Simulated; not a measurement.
# Te2Pd: the cost of one run

Method: DFT PBE, scalar-relativistic, plane waves, PAW, unless a step names another level.

1 further run of the same task is left out (set aside as unsound or not needed).

### 1 Starting point

It takes space group P-3m1 (No. 164, trigonal). Conventional cell: a = 4.103 Å, b = 4.103 Å, c = 5.203 Å, α = 90.00°, β = 90.00°, γ = 120.00°. Around Te (site symmetry 3m) lie 3 Pd at 2.74 Å. Pd (site symmetry -3m) has 6 Te at 2.74 Å as nearest neighbours.

As a file:

```
CELL_PARAMETERS angstrom
4.10344 0.00000 0.00000
-2.05172 3.55368 0.00000
0.00000 0.00000 5.20348
ATOMIC_POSITIONS crystal
Te 0.33333 0.66667 0.26274
Te 0.66667 0.33333 0.73726
Pd 0.00000 0.00000 0.00000
```

At a tolerance of 0.05 Å it has space group P-3m1 (No. 164); it has 25.29 Å³/atom, an uncorrected energy of -0.33 eV/atom over the elements and, on its mesh, gap none (metal).

### 2 The same geometry with r2SCAN

The input, input.yaml:

```yaml
crystal:
  lattice:
    - [4.1034408839, 0.0, 0.0]
    - [-2.0517204419, 3.5536840484, 0.0]
    - [0.0, 0.0, 5.2034843038]
  atoms:
    - { symbol: Te, position: [0.3333333333, 0.6666666667, 0.2627424622] }
    - { symbol: Te, position: [0.6666666667, 0.3333333333, 0.7372575378] }
    - { symbol: Pd, position: [0.0, 0.0, 0.0] }
basis:
  ecutwfc: 500
kpoints:
  mp_grid: { grid: [12, 12, 10] }
  band_path:
    path:
      - [[0.0, 0.0, 0.0], [0.5, 0.0, 0.0], [0.33333333, 0.33333333, 0.0], [0.0, 0.0, 0.0], [0.0, 0.0, 0.5], [0.5, 0.0, 0.5], [0.33333333, 0.33333333, 0.5], [0.0, 0.0, 0.5]]
      - [[0.5, 0.0, 0.5], [0.5, 0.0, 0.0]]
      - [[0.33333333, 0.33333333, 0.5], [0.33333333, 0.33333333, 0.0]]
    npoints: 14
hamiltonian:
  xc: r2scan
scf:
  occupations: { method: gaussian, width: 0.1 }
  n_extra_bands: 7
output:
  forces: true
  stress: true
  eigenvalues: true
  populations: true
  dos: { projected: true, de: 0.02, nscf_kmesh: { grid: [15, 15, 12] } }
  bader: true
  write_density: true
  write_potential: true
  elf: true
  volumetric_format: npy
```

Launch:

```bash
> dft run input.yaml --threads 1 --pin off --max-ram 2560MiB --backend cpu --events-out ev --progress --plain --runs-dir out
```

What time and memory should one allow on 1 thread of AMD EPYC 7R43 (Zen 3), shared host?

About 98 s, with a peak of 0.93 GiB.
